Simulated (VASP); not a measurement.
**TiAu under changes of volume**

One of the cells (16.524 Å³/atom); the others are scaled copies at fixed shape and fractional positions:

```
Au Ti
1.0
     2.89574    0.00000    0.00000
    -1.44787    2.50778    0.00000
     0.00000    0.00000    4.55093
Au Ti
1 1
Direct
  0.33333 0.66667 0.50000
  0.00000 0.00000 0.00000
```

Measurements of this composition are mostly on another form, of space group No. 51.

```yaml
Program: VASP 6.6.1
Functional: PBEsol
Potentials_or_basis: VASP PAW PBE potentials, release 64 (Au, Ti_sv)
Cutoff: 520 eV
k_mesh: 8 × 8 × 6
Occupations: fermi-dirac, width 0.05 eV
Spin: no spin polarisation
```

| volume (Å³/atom) | energy over the lowest point (meV/atom) | pressure (GPa) |
| --- | --- | --- |
| 15.863 | ? | ? |
| 16.194 | 3.29 | 3.1 |
| 16.524 | 0.00 | -0.1 |
| 16.855 | 3.02 | -2.9 |
| 17.185 | 11.64 | -5.5 |

What does the run at 15.863 Å³/atom give?

Energy over the lowest point 13.66 meV/atom; pressure 6.8 GPa.

Worked out: A Birch-Murnaghan fit of order 2 (a polynomial in V^(-2/3)) to the other rows has its minimum at 16.53 Å³/atom with B0 = V·E''(V) = 152 GPa at fixed shape and positions, which overstates the stiffness. It gives 13.50 meV/atom at 15.863 Å³/atom, against the run's 13.66, and -dE/dV = 6.7 GPa, against 6.8.

Energies are extrapolated to zero smearing.

Caveats: the PAW data sets were made with another functional, which shifts forces and pressure a little.

Timing: 5 timed runs behind this (PBEsol equation of state; inputs of 2 atoms) needed 15 s of wall time each, on one MPI rank of Intel Xeon Platinum 8259CL (Skylake/Cascade Lake). Launch command: `mpirun -np 1 vasp_std > vasp.out`. The hosts were shared with other jobs, which can slow a run.
